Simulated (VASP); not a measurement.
# CdCl2 (R-3m) in VASP: notebook

One crystal, CdCl2, is run at these levels: PBE, r2SCAN; tasks: single point.

All numbers are computed with VASP 6.6.1; they aren't measurements. Logs are shortened: lines on timing, memory, paths and dates and some standing lists are left out, and cuts for length are marked.

### 1 The cell of the first run

It takes space group R-3m (No. 166, trigonal). Conventional cell: a = 3.915 Å, b = 3.915 Å, c = 17.999 Å, α = 90.00°, β = 90.00°, γ = 120.00°. Cd (site symmetry -3m) is surrounded by 6 Cl at 2.78 Å. Around Cl (site symmetry 3m) lie 3 Cd at 2.78 Å.

### 2 Single point, PBE (strained and moved within the space group)

File INCAR:

```
PREC     = Accurate       # precision mode
ENCUT    = 520            # plane-wave cutoff, eV
EDIFF    = 1E-6           # SCF threshold, eV
ISMEAR   = 0              # smearing method
SIGMA    = 0.02           # smearing width, eV
LREAL    = False          # projectors in reciprocal space
LASPH    = True           # aspherical terms in the spheres
NELM     = 100            # most SCF steps
ALGO     = Fast           # electronic algorithm
ISIF     = 2              # what is computed and relaxed
LWAVE    = False          # write WAVECAR
LCHARG   = False          # write CHGCAR
GGA      = PE             # functional
NBANDS   = 20             # bands
```

File KPOINTS:

```
regular mesh
0
Gamma
  9 9 9
```

File POSCAR:

```
CdCl2
1.0
    1.9576133230      1.1302285790      5.9997811842
   -1.9576133230      1.1302285790      5.9997811842
    0.0000000000     -2.2604571580      5.9997811842
Cd Cl
1 2
Direct
    0.0000000000      0.0000000000      0.0000000000
    0.7570155264      0.7570155264      0.7570155264
    0.2429844736      0.2429844736      0.2429844736
```

Potentials or basis: VASP PAW PBE potentials, release 64 (Cd, Cl).

Started as:

```
$ cat potpaw_PBE.64/Cd/POTCAR potpaw_PBE.64/Cl/POTCAR > POTCAR
$ mpirun -np 1 vasp_std > vasp.out
```

OUTCAR:

```text
PREC = Accurate
   ENCUT = 520
   EDIFF = 1E-6
   ISMEAR = 0
   LREAL = False
   LASPH = True
   NELM = 100
   ISIF = 2
   GGA = PE

 ion  position               nearest neighbor table
   1  0.000  0.000  0.000-   2 2.78   3 2.78   2 2.78   2 2.78   3 2.78   3 2.78
   2  0.757  0.757  0.757-   1 2.78   1 2.78   1 2.78
   3  0.243  0.243  0.243-   1 2.78   1 2.78   1 2.78

  LATTYP: Found a trigonal (rhomboedric) cell.
 ALAT       =     6.4114772729
 COS(alpha) =     0.8135477599

  Lattice vectors:

 A1 = (   1.9576133230,   1.1302285790,   5.9997811842)
 A2 = (  -1.9576133230,   1.1302285790,   5.9997811842)
 A3 = (   0.0000000000,  -2.2604571580,   5.9997811842)

Analysis of symmetry for initial positions (statically):
=====================================================================
 Subroutine PRICEL returns:
 Original cell was already a primitive cell.

 Routine SETGRP: Setting up the symmetry group for a
 trigonal (rhombohedral) supercell.

 Subroutine GETGRP returns: Found 12 space group operations
 (whereof 12 operations were pure point group operations)
 out of a pool of 12 trial point group operations.

The static configuration has the point symmetry D_3d.

Analysis of symmetry for dynamics (positions and initial velocities):
=====================================================================
 Subroutine PRICEL returns:
 Original cell was already a primitive cell.

 Routine SETGRP: Setting up the symmetry group for a
 trigonal (rhombohedral) supercell.

 Subroutine GETGRP returns: Found 12 space group operations
 (whereof 12 operations were pure point group operations)
 out of a pool of 12 trial point group operations.

The dynamic configuration has the point symmetry D_3d.

 Subroutine INISYM returns: Found 12 space group operations
 (whereof 12 operations are pure point group operations),
 and found     1 'primitive' translations

----------------------------------------------------------------------------------------

                                     Primitive cell

  volume of cell :      79.6489

  direct lattice vectors                    reciprocal lattice vectors
     1.957613323  1.130228579  5.999781184     0.255413055  0.147462796  0.055557582
    -1.957613323  1.130228579  5.999781184    -0.255413055  0.147462796  0.055557582
     0.000000000 -2.260457158  5.999781184     0.000000000 -0.294925593  0.055557582

  length of vectors
     6.411477273  6.411477273  6.411477273     0.300112895  0.300112895  0.300112895

  position of ions in fractional coordinates (direct lattice)
     0.000000000  0.000000000  0.000000000
     0.757015526  0.757015526  0.757015526
     0.242984474  0.242984474  0.242984474

  ion indices of the primitive-cell ions
   primitive index   ion index
                 1           1
                 2           2
                 3           3

----------------------------------------------------------------------------------------

 KPOINTS: regular mesh

Automatic generation of k-mesh.
 Grid dimensions read from file:
 generate k-points for:    9    9    9

 Generating k-lattice:

  Cartesian coordinates                     Fractional coordinates (reciprocal lattice)
     0.028379228  0.016384755  0.006173065     0.111111111 -0.000000000 -0.000000000
    -0.028379228  0.016384755  0.006173065    -0.000000000  0.111111111 -0.000000000
     0.000000000 -0.032769510  0.006173065    -0.000000000 -0.000000000  0.111111111

  Length of vectors
     0.033345877  0.033345877  0.033345877

  Shift w.r.t. Gamma in fractional coordinates (k-lattice)
     0.000000000  0.000000000  0.000000000

 Subroutine IBZKPT returns following result:
 ===========================================

 Found     85 irreducible k-points:

 Following reciprocal coordinates:
            Coordinates               Weight
  0.000000  0.000000  0.000000      1.000000
  0.111111  0.000000  0.000000      6.000000
  0.222222 -0.000000  0.000000      6.000000
  0.333333 -0.000000  0.000000      6.000000
  0.444444 -0.000000  0.000000      6.000000
  0.111111  0.111111  0.000000      6.000000
[... 16 lines left out ...]
 -0.333333  0.333333  0.000000      6.000000
  0.444444  0.444444  0.000000      6.000000
 [... further k-points ...]
   k-points           NKPTS =     85   k-points in BZ     NKDIM =     85   number of bands    NBANDS=     20
   number of dos      NEDOS =    301   number of ions     NIONS =      3
   total plane-waves  NPLWV = 110592
   dimension x,y,z NGX =    48 NGY =   48 NGZ =   48
   dimension x,y,z NGXF=    96 NGYF=   96 NGZF=   96
   ions per type =               1   2
   NGX,Y,Z   is equivalent  to a cutoff of  12.45, 12.45, 12.45 a.u.
   NGXF,Y,Z  is equivalent  to a cutoff of  24.89, 24.89, 24.89 a.u.
 SYSTEM =  unknown system
   PREC   = accura    normal or accurate (medium, high low for compatibility)
   ISTART =      0    job   : 0-new  1-cont  2-samecut
   ICHARG =      2    charge: 1-file 2-atom 10-const
   ISPIN  =      1    spin polarized calculation?
   LNONCOLLINEAR =      F non collinear calculations
   LSORBIT =      F    spin-orbit coupling
   LASPH  =      T    aspherical Exc in radial PAW
   ENCUT  =  520.0 eV  38.22 Ry    6.18 a.u.  11.92 11.92 11.92*2*pi/ulx,y,z
   NELM   =    100;   NELMIN=  2; NELMDL= -5     # of ELM steps
   EDIFF  = 0.1E-05   stopping-criterion for ELM
   LREAL  =      F    real-space projection
   EDIFFG = 0.1E-04   stopping-criterion for IOM
   NSW    =      0    number of steps for IOM
   IBRION =     -1    ionic relax: 0-MD 1-quasi-New 2-CG
   NFREE  =      0    steps in history (QN), initial steepest desc. (CG)
   ISIF   =      2    stress and relaxation
   ISYM   =      2    0-nonsym 1-usesym 2-fastsym
   POTIM  = 0.5000    time-step for ionic-motion
   TEBEG  =    0.0;   TEEND  =   0.0 temperature during run
   PSTRESS=    0.0 pullay stress
   NELECT =      26.0000    total number of electrons
   NUPDOWN=      -1.0000    fix difference up-down
   EMIN   =  10.00;   EMAX   =-10.00  energy-range for DOS
   EFERMI =   0.00;   METHOD = LEGACY
   ISMEAR =     0;   SIGMA  =   0.02  broadening in eV -4-tet -1-fermi 0-gaus
   EFERMI_NEDOS =   21; number of points for ismear=-14 and -15
   IALGO  =     68    algorithm
   IMIX   =      4    mixing-type and parameters
     AMIX     =   0.40;   BMIX     =  1.00
     AMIX_MAG =   1.60;   BMIX_MAG =  1.00
  volume/ion in A,a.u.               =      26.55       179.17
  Fermi-wavevector in a.u.,A,eV,Ry     =   1.127213  2.130124 17.287687  1.270609
  Thomas-Fermi vector in A             =   2.263898
   LORBIT       =      0    0 simple, 1 ext, 2 COOP (PROOUT), +10 PAW based schemes
   GGA     = PE    functional components
   LHFCALC =     F    Hartree Fock is set to
   AEXX    =    0.0000 exact exchange contribution
   IVDW    =     0    specifies the selected vdW correction
   LEPSILON=     F    determine dielectric tensor
   LRPA    =     F    only Hartree local field effects (RPA)
 non-spin polarized calculation
 RMM-DIIS sequential band-by-band and
 Gauss-broadening in eV      SIGMA  =   0.02
  energy-cutoff  :      520.00
  volume of cell :       79.65
 maximum number of plane-waves:      2167
   NGX = 23   NGY = 23   NGZ = 23

 number of electron      26.0000002 magnetization

 Free energy of the ion-electron system (eV)
  ---------------------------------------------------
  ext. energy  EPLUGINS =         0.00000000
  ---------------------------------------------------
  free energy    TOTEN  =        -7.45832302 eV

  energy without entropy =       -7.45832302  energy(sigma->0) =       -7.45832302

 E-fermi :  -0.6309     XC(G=0):  -8.6437

 val. band max:       -0.7192009807   @ k =  -0.1111   0.2222   0.1111
 cond. band min:       2.0464021129   @ k =   0.0000   0.0000   0.0000
 fundamental gap:      2.7656030936
 Fermi energy:        -0.6309255396

 k-point     1 :       0.0000    0.0000    0.0000
  band No.  band energies     occupation
      1     -14.0827      2.00000
      2     -13.5210      2.00000
      3      -7.2347      2.00000
      4      -7.2347      2.00000
      5      -7.1522      2.00000
      6      -7.0007      2.00000
[... 12 lines left out ...]
     19      11.1077      0.00000
     20      11.1079      0.00000

 k-point     2 :       0.1111    0.0000    0.0000
  band No.  band energies     occupation
      1     -14.0382      2.00000
      2     -13.5203      2.00000
      3      -7.2173      2.00000
      4      -7.2161      2.00000
      5      -7.1281      2.00000
      6      -7.0064      2.00000
[... 12 lines left out ...]
     19      10.6132      0.00000
     20      11.2695      0.00000

 k-point     3 :       0.2222   -0.0000    0.0000
  band No.  band energies     occupation
      1     -13.9208      2.00000
      2     -13.5193      2.00000
      3      -7.1895      2.00000
      4      -7.1791      2.00000
      5      -7.0584      2.00000
      6      -7.0178      2.00000
[... 12 lines left out ...]
     19      10.0540      0.00000
     20      11.5546      0.00000

 k-point     4 :       0.3333   -0.0000    0.0000
  band No.  band energies     occupation
      1     -13.7763      2.00000
      2     -13.5220      2.00000
      3      -7.1783      2.00000
      4      -7.1622      2.00000
      5      -7.0374      2.00000
      6      -6.9610      2.00000
[... 12 lines left out ...]
     19       9.9290      0.00000
     20      11.2544      0.00000

 k-point     5 :       0.4444   -0.0000    0.0000
  band No.  band energies     occupation
      1     -13.6682      2.00000
      2     -13.5332      2.00000
      3      -7.1818      2.00000
      4      -7.1641      2.00000
      5      -7.0440      2.00000
      6      -6.9222      2.00000
[... 12 lines left out ...]
     19      10.2078      0.00000
     20      11.3788      0.00000

 k-point     6 :       0.1111    0.1111    0.0000
  band No.  band energies     occupation
      1     -14.0332      2.00000
      2     -13.5263      2.00000
      3      -7.2160      2.00000
      4      -7.2157      2.00000
      5      -7.1284      2.00000
      6      -7.0065      2.00000
[... 12 lines left out ...]
     19      10.6705      0.00000
     20      11.2406      0.00000

 k-point     7 :       0.2222    0.1111    0.0000
  band No.  band energies     occupation
      1     -13.9484      2.00000
      2     -13.5295      2.00000
      3      -7.1944      2.00000
      4      -7.1830      2.00000
      5      -7.0862      2.00000
      6      -7.0131      2.00000
[... 12 lines left out ...]
     19      10.3501      0.00000
     20      11.1144      0.00000
[... 277 lines left out ...]
 k-point    20 :       0.3333    0.3333    0.0000
  band No.  band energies     occupation
      1     -13.7469      2.00000
      2     -13.5528      2.00000
      3      -7.1671      2.00000
      4      -7.1587      2.00000
      5      -7.0177      2.00000
      6      -6.9741      2.00000
[... 12 lines left out ...]
     19      10.0665      0.00000
     20      11.9072      0.00000

 k-point    21 :       0.4444    0.3333    0.0000
  band No.  band energies     occupation
      1     -13.6706      2.00000
      2     -13.5539      2.00000
      3      -7.1517      2.00000
      4      -7.1489      2.00000
      5      -7.0109      2.00000
      6      -6.9667      2.00000
[... 12 lines left out ...]
     19      10.1809      0.00000
     20      11.9457      0.00000

 k-point    22 :      -0.4444    0.3333    0.0000
  band No.  band energies     occupation
      1     -13.6068      2.00000
      2     -13.5507      2.00000
      3      -7.1197      2.00000
      4      -7.0989      2.00000
      5      -7.0109      2.00000
      6      -6.9858      2.00000
[... 12 lines left out ...]
     19      10.3652      0.00000
     20      11.9234      0.00000

 k-point    23 :      -0.3333    0.3333    0.0000
  band No.  band energies     occupation
      1     -13.5658      2.00000
      2     -13.5658      2.00000
      3      -7.0815      2.00000
      4      -7.0747      2.00000
      5      -7.0120      2.00000
      6      -7.0104      2.00000
[... 12 lines left out ...]
     19      10.4610      0.00000
     20      11.5642      0.00000

 k-point    24 :       0.4444    0.4444    0.0000
  band No.  band energies     occupation
      1     -13.6390      2.00000
      2     -13.5613      2.00000
      3      -7.1794      2.00000
      4      -7.1587      2.00000
      5      -7.0087      2.00000
      6      -6.9222      2.00000
[... 12 lines left out ...]
     19      10.2988      0.00000
     20      12.3842      0.00000

 [... further k-points ...]

------------------------ aborting loop because EDIFF is reached ----------------------------------------

  FORCE on cell =-STRESS in cart. coord.  units (eV):
  Direction    XX          YY          ZZ          XY          YZ          ZX
  --------------------------------------------------------------------------------------
  -------------------------------------------------------------------------------------
  Total       -1.4018665     -1.4018665     -2.3024481      0.0000000      0.0000000      0.0000000
  in kB      -28.1992391    -28.1992391    -46.3148827      0.0000000      0.0000000      0.0000000
  external PRESSURE =     -34.2377870 kB  Pullay stress =       0.0000000 kB

 VOLUME and BASIS-vectors are now :
 -----------------------------------------------------------------------------
  energy-cutoff  :      520.00
  volume of cell :       79.65
      direct lattice vectors                 reciprocal lattice vectors
     1.957613323  1.130228579  5.999781184     0.255413055  0.147462796  0.055557582
    -1.957613323  1.130228579  5.999781184    -0.255413055  0.147462796  0.055557582
     0.000000000 -2.260457158  5.999781184     0.000000000 -0.294925593  0.055557582

 POSITION                                       TOTAL-FORCE (eV/Angst)
 -----------------------------------------------------------------------------------
      0.00000      0.00000      0.00000        -0.000000      0.000000     -0.000000
      0.00000      0.00000     13.62578         0.000000     -0.000000     -1.079698
      0.00000      0.00000      4.37356         0.000000      0.000000      1.079698
 -----------------------------------------------------------------------------------
    total drift:                                0.000000     -0.000000      0.000000

  FREE ENERGIE OF THE ION-ELECTRON SYSTEM (eV)
  ---------------------------------------------------
  free  energy   TOTEN  =        -7.4583230176 eV

  energy  without entropy=       -7.4583230176  energy(sigma->0) =       -7.45832302
```

Run time: 3.2 min. Hardware: 1 thread of AMD EPYC 9R45 (Zen 5), shared host; peak memory 0.35 GiB.

What came out:

| Item | Value |
| --- | --- |
| Free energy | -7.4583 eV |
| Pressure | -3.4 GPa |
| Largest force | 1.080 eV/Å |
| Band gap on the k mesh | 2.77 eV, indirect (least direct gap 2.98 eV) |

Forces in eV/Å, atoms in the order of the input:
```
Cd   0.000  0.000  0.000
Cl   0.000  0.000 -1.080
Cl   0.000  0.000  1.080
```

Caveat: an odd mesh through Γ misses points on the zone boundary, where band edges often lie; forces of over 1 eV/Å show positions far from the minimum, so gaps and moduli don't describe the material at rest.

(Continued in part 2 of 2.)
